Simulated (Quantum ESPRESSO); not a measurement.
Crystal: TiPbO3.

```
Ti Pb O
1.0
     3.96905    0.00000    0.00000
     0.00000    3.96905    0.00000
     0.00000    0.00000    3.96905
Ti Pb O
1 1 3
Direct
  0.50000 0.50000 0.50000
  0.00000 0.00000 0.00000
  0.00000 0.50000 0.50000
  0.50000 0.50000 0.00000
  0.50000 0.00000 0.50000
```

Measurements of this composition are mostly on another form, of space group No. 99.

- Program: Quantum ESPRESSO 7.5
- Task: Hubbard U by linear response
- Functional: LDA
- Potentials or basis: PseudoDojo 0.4.1 SR LDA standard
- Cutoff: 1143 eV
- Density cutoff: 4572 eV
- k mesh: 6 × 6 × 6
- Occupations: fermi-dirac, width 0.05 eV
- Spin: no spin polarisation
- Hubbard terms: Ti d U = 5 eV
- Start of the occupations: default
- Hubbard projectors: ortho-atomic
- Form of the LDA correlation: PW92
- Mixing beta: 0.3
- Most SCF iterations: 120
- SCF threshold: 1e-09 Ry
- q mesh: 1 × 1 × 1

The first run showed a gap, so the response started from a second, tighter run with fixed occupations.

What Hubbard parameters does linear response give?

U = 4.38 eV on Ti 3d. The values belong to these projectors, potentials and this ground state, and don't carry over to other codes.

Hubbard U from linear response:
| site | manifold | U (eV) |
| --- | --- | --- |
| 1 | Ti-3d | 4.38 |
On the first site the bare response is -0.391 and the screened one -0.144 eV⁻¹.

Eigenvalues of the final occupation matrices:
```
   site  spin  trace               eigenvalues
Ti 1 3d  each   1.04  0.16 0.16 0.16 0.29 0.29
```

Caveat: the computed U isn't converged in cell size; spin-orbit coupling is left out, which as a rule narrows the gap of such compounds by several tenths of an eV.

The Quantum ESPRESSO run behind this (5 atoms in its input) took 3.6 min of wall time on one thread of Arm Neoverse V2. The host was shared with other jobs, which can slow a run.
